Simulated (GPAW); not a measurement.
Si:

```
Si
1.0
     2.62054    0.00000    0.00000
    -1.31027    2.26946    0.00000
     0.00000    0.00000    2.46635
Si
1
Direct
  0.00000 0.00000 0.00000
```

This isn't the form of Si at room conditions, which is diamond.

| Property | Result |
| --- | --- |
| Program | GPAW 26.7.0 |
| Task | relaxation of cell and atoms |
| Functional | PBEsol |
| Dispersion | D3(BJ)+ATM |
| Potentials or basis | PAW data sets generated in the run's folder for this functional |
| Cutoff | 600 eV |
| Basis | pw |
| k mesh | 12 × 12 × 11 |
| Occupations | fermi-dirac, width 0.05 eV |
| Spin | no spin polarisation |

At the start: pressure -2.6 GPa; volume 14.67 Å³/atom.

Where does the relaxation end?

Over 3 steps the energy falls by 5.0 meV/atom and the volume is 14.33 Å³/atom (-2.3 %); space group P6/mmm (No. 191, to 0.05 Å).

The path:
```csv
step,energy change (eV),largest force (eV/Å),pressure (GPa),volume (Å³)
1,0.0000,0.0000,-2.59,14.67
2,-0.0034,0.0000,-1.46,14.52
3,-0.0050,0.0000,0.10,14.33
```

Final structure:
```
Si
1.0
     2.58828    0.00000    0.00000
    -1.29414    2.24152    0.00000
     0.00000    0.00000    2.46976
Si
1
Direct
  0.00000 0.00000 0.00000
```

Caveat: the real-space grid changes only in steps as the cell moves; pairwise dispersion overbinds metals, which lowers pressure and volume.

Time and hardware: the GPAW run behind this took 27 s of wall time on one thread of Intel Xeon Platinum 8259CL (Skylake/Cascade Lake). The host was shared with other jobs, which can slow a run.
